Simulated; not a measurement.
CaBr2 (Pnnm)

Level of theory: DFT PBE, scalar-relativistic, plane waves, PAW.

Plane waves to 420 eV, a k mesh through Γ of 4×4×6 on the computed 6-atom cell and Gaussian smearing (0.02 eV); no spin polarisation.

The structure is relaxed at this level of theory with its symmetry kept. Whether it is the stable form of this composition wasn't checked.

The structure is orthorhombic, space group Pnnm (No. 58). The conventional cell has a = 6.710 Å, b = 6.969 Å, c = 4.387 Å, α = 90.00°, β = 90.00°, γ = 90.00°. Ca (site symmetry 2/m) has 6 Br at 2.92 to 2.95 Å as nearest neighbours. Br (site symmetry m) is surrounded by 3 Ca at 2.92 to 2.95 Å.

- Volume per atom: 34.19 Å³
- Formation energy from the elements' standard states (Br, Hg as crystals; uncorrected): -2.049 eV/atom
- Kohn–Sham band gap: 4.55 eV, direct at Γ
- Löwdin character of the top 1 eV of the valence band: Br 4p 98 %
- Electron masses at the edge by Cartesian direction of the standard setting (m_e; degenerate bands sorted by energy; no spin-orbit coupling): x: 1.1; y: 1.1; z: 0.56
- Hole masses at the edge by Cartesian direction of the standard setting (m_e; degenerate bands sorted by energy; no spin-orbit coupling): x: over 30; y: 1.3; z: 2.7
- Bulk modulus: 19.8 GPa
- Its pressure derivative: 4.0
- Electronic dielectric constant xx, yy, zz of the standard setting (independent particles): 3.4, 3.4, 3.5
- Bader charges (e): Ca (2 in the cell) 1.54, Br (4 in the cell) -0.77

Run times: 13 of the runs behind this needed 4 s to 3.5 min of wall time each (median 43 s), on 1 to 2 threads of Arm Neoverse V2 or Intel Xeon Platinum 8488C (Sapphire Rapids), where recorded. Of these: PBE cell relaxation, 32 s on 2 threads; PBE single point, 2.3 min on one thread. The times give a sense of scale, and aren't a controlled comparison. Some hosts were shared with other jobs. The program was a development build.
